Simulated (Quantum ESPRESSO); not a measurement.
A run of Quantum ESPRESSO 7.5:

File pw.in:

```
&CONTROL
  calculation = 'scf'
  prefix = 'pwscf'
  outdir = './tmp'
  pseudo_dir = './pseudo'
  tprnfor = .true.
  tstress = .true.
  disk_io = 'low'
/
&SYSTEM
  ibrav = 0
  celldm(1) = 8
  nat = 4
  ntyp = 2
  ecutwfc = 68
  ecutrho = 544
  nbnd = 34
  occupations = 'smearing'
  smearing = 'fd'
  degauss = 0.00367493
/
&ELECTRONS
  conv_thr = 8d-10
  electron_maxstep = 120
  mixing_beta = 0.5
/
ATOMIC_SPECIES
Au   196.9666 au_pbesol_v1.uspp.F.UPF
Sn   118.7100 sn_pbesol_v1.4.uspp.F.UPF
CELL_PARAMETERS alat
  1.0190348127044   0.0000000000000   0.0000000000000
 -0.5095174063522   0.8825100351366   0.0000000000000
  0.0000000000000   0.0000000000000   1.3020212998672
ATOMIC_POSITIONS crystal
Au     0.0000000000    0.0000000000    0.5000000000
Au     0.0000000000    0.0000000000    0.0000000000
Sn     0.6666666667    0.3333333333    0.7500000000
Sn     0.3333333333    0.6666666667    0.2500000000
K_POINTS automatic
7 7 5 0 0 0
```

pp_density.in

```
&INPUTPP
  prefix = 'pwscf'
  outdir = './tmp'
  filplot = 'density.dat'
  plot_num = 0
/
&PLOT
  nfile = 1
  filepp(1) = 'density.dat'
  iflag = 3
  output_format = 6
  fileout = 'density.cube'
/
```

The input pp_potential.in:

```
&INPUTPP
  prefix = 'pwscf'
  outdir = './tmp'
  filplot = 'potential.dat'
  plot_num = 11
/
&PLOT
  nfile = 1
  filepp(1) = 'potential.dat'
  iflag = 3
  output_format = 6
  fileout = 'potential.cube'
/
```

Potentials or basis: GBRV 1.5 PBEsol.

Launch:

```sh
$ OMP_NUM_THREADS=1 mpirun -n 2 pw.x -nk 2 -in pw.in > pw.out
$ OMP_NUM_THREADS=1 mpirun -n 1 pp.x -in pp_density.in > pp_density.out
$ OMP_NUM_THREADS=1 mpirun -n 1 pp.x -in pp_potential.in > pp_potential.out
```

Hardware: 2 MPI ranks on Intel(R) Xeon(R) Platinum 8175M CPU @ 2.50GHz (Skylake/Cascade Lake), with other jobs on the host.

**Question.** Estimate the wall time of this run.

**Answer.** It took 96 s on 2 MPI ranks on Intel(R) Xeon(R) Platinum 8175M CPU @ 2.50GHz (Skylake/Cascade Lake), on a shared host, peak memory 1.1 GiB a rank. Counts: scf iterations 10, k pools 2, bands 34, k points 24, g dense 128399.
